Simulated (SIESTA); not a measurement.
InRh:

```xyz
2
Lattice="3.1960 0.0000 0.0000 0.0000 3.1960 0.0000 0.0000 0.0000 3.1960" Properties=species:S:1:pos:R:3 pbc="T T T"
In    1.5980    1.5980    1.5980
Rh    0.0000    0.0000    0.0000
```

```yaml
Program: SIESTA 5.4.2
Task: relaxation of cell and atoms
Functional: PBE
Potentials_or_basis: PseudoDojo 0.4 standard (PBE files)
Basis: DZP (energy shift 0.003 Ry; two zetas on semicore shells)
Grid_cutoff: 800 Ry
Energy_shift: 0.003 Ry
k_mesh: 6 × 6 × 6
Occupations: fermi-dirac, width 0.05 eV
Spin: no spin polarisation
```

At the start: pressure 7.8 GPa; volume 16.32 Å³/atom.

**Question.** How do energy, volume and symmetry change on relaxing?

**Answer.** Over 6 steps the energy falls by 16.7 meV/atom and the volume is 17.06 Å³/atom (+4.5 %); space group Pm-3m (No. 221, to 0.05 Å).

The path:
| step | energy change (eV) | largest force (eV/Å) | pressure (GPa) | volume (Å³) |
| --- | --- | --- | --- | --- |
| 1 | 0.0000 | 0.0000 | 7.82 | 32.65 |
| 2 | -0.0321 | 0.0000 | 1.64 | 33.79 |
| 3 | -0.0017 | 0.0000 | -6.13 | 35.67 |
| 4 | -0.0334 | 0.0000 | -0.16 | 34.17 |
| 5 | 0.0006 | 0.0000 | -6.34 | 35.73 |
| 6 | -0.0335 | 0.0000 | 0.03 | 34.13 |

Final structure:
```yaml
crystal:
  lattice:
    - [3.24362, 0.00000, 0.00000]
    - [0.00000, 3.24362, 0.00000]
    - [0.00000, 0.00000, 3.24361]
  atoms:
    - { symbol: In, position: [0.50000, 0.50000, 0.50000] }
    - { symbol: Rh, position: [0.00000, 0.00000, 0.00000] }
```

Caveat: the basis of atomic orbitals isn't converged, which shifts pressures, moduli and gaps.

Cost: the PBE cell relaxation behind this (2 atoms in its input) needed 12 min (wall time) on one thread of Intel Xeon Platinum 8375C (Ice Lake). The command was `siesta InRh.fdf > InRh.out 2>&1`. The host was shared, so the time is rough.
